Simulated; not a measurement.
The system is NiPt.

```
Pt Ni
1.0
     2.70994    0.00000    0.00000
     0.00000    2.70994    0.00000
     0.00000    0.00000    3.57832
Pt Ni
1 1
Cartesian
  0.0000 0.0000 0.0000
  1.3550 1.3550 1.7892
```

The cell comes from a database or a generator and needn't be the stable form of this composition.

Base run:

* Program: an electronic-structure code
* Functional: PBEsol
* Potentials or basis: built-in PAW
* Cutoff: 420 eV (not typed: the program's choice for these potentials)
* k mesh: 8 × 8 × 6
* Occupations: fermi-dirac, width 0.05 eV
* Spin: collinear spin, ferromagnetic start
* Starting moments: [0.0, 0.2] μB
* Fixed moment: 0.2 μB

Its results: pressure -7.1 GPa; site moments Pt +0.06; Ni +0.15 μB.

**Question.** After a change of settings the same cell gave: pressure -4.0 GPa; site moments Pt +0.50; Ni +1.01 μB. Which change was it?
A. fixed moment from 0.2 μB to 1 μB; moments at the start from [0.0, 0.2] to [0.0, 1.0]
B. fixed moment from 0.2 μB to 0.5 μB; moments at the start from [0.0, 0.2] to [0.0, 0.5]
C. fixed moment from 0.2 μB to 1.2 μB; moments at the start from [0.0, 0.2] to [0.0, 1.2]
D. fixed moment from 0.2 μB to 1.5 μB; moments at the start from [0.0, 0.2] to [0.0, 1.5]

**Answer.** D.

Caveats: the total moment is fixed, so each spin has its own Fermi level; the PAW data sets come from PBE, with cores solved anew for the run's functional, which leaves a small shift of forces and pressure; the thresholds are loose for stress.

Timing: 7 timed runs behind this (PBEsol single point; inputs of 2 atoms) took 2.8 to 4 s of wall time each (median 3.5 s), on 2 threads of Arm Neoverse V1. Launch command: `dft run input.yaml --threads 2 --pin off --max-ram 5632MiB --backend cpu --events-out ev --progress --plain --runs-dir out`. The hosts were shared, and the program was a development build.
